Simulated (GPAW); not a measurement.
The system is Au.

```
Au
1.0
     2.90000    0.00000    0.00000
    -1.45000    2.51147    0.00000
     0.00000    0.00000    4.88000
Au
2
Direct
  0.66667 0.33333 0.25000
  0.33333 0.66667 0.75000
```

This isn't the form of Au at room conditions, which is fcc.

```yaml
Program: GPAW 26.7.0
Task: relaxation of cell and atoms
Functional: LDA
Potentials_or_basis: the program's PAW data sets (release 1.2.1) made for this functional
Cutoff: 600 eV
Basis: pw
k_mesh: 11 × 11 × 6
Occupations: methfessel-paxton, width 0.2 eV
Spin: no spin polarisation
```

At the start: pressure -8.1 GPa; volume 17.77 Å³/atom.

How do energy, volume and symmetry change on relaxing?

Over 7 steps the energy falls by 23.7 meV/atom and the volume is 16.91 Å³/atom (-4.9 %); space group P6_3/mmc (No. 194, to 0.05 Å).

Step by step:
```csv
step,energy change (eV),largest force (eV/Å),pressure (GPa),volume (Å³)
1,0.0000,0.0000,-8.15,35.54
2,-0.0285,0.0000,-5.28,34.86
3,-0.0461,0.0000,0.62,33.70
4,-0.0465,0.0000,0.00,33.80
5,-0.0467,0.0000,-0.14,33.83
6,-0.0473,0.0000,-0.28,33.84
7,-0.0474,0.0000,-0.13,33.81
```

Final structure:
```
Au
1.0
     2.86323    0.00000    0.00000
    -1.43162    2.47963    0.00000
     0.00000    0.00000    4.76223
Au
2
Direct
  0.66667 0.33333 0.25000
  0.33333 0.66667 0.75000
```

Caveat: with this Au data set, volumes or pressures lay over 1.5 % or 2 GPa off other programs in two to four cells of ten; the real-space grid changes only in steps as the cell moves; this smearing can pin the Fermi level at a band edge.

Time and hardware: the LDA cell relaxation behind this (2 atoms in its input) took 3.2 min on one thread of Arm Neoverse V2. The host was shared, so the time is rough.
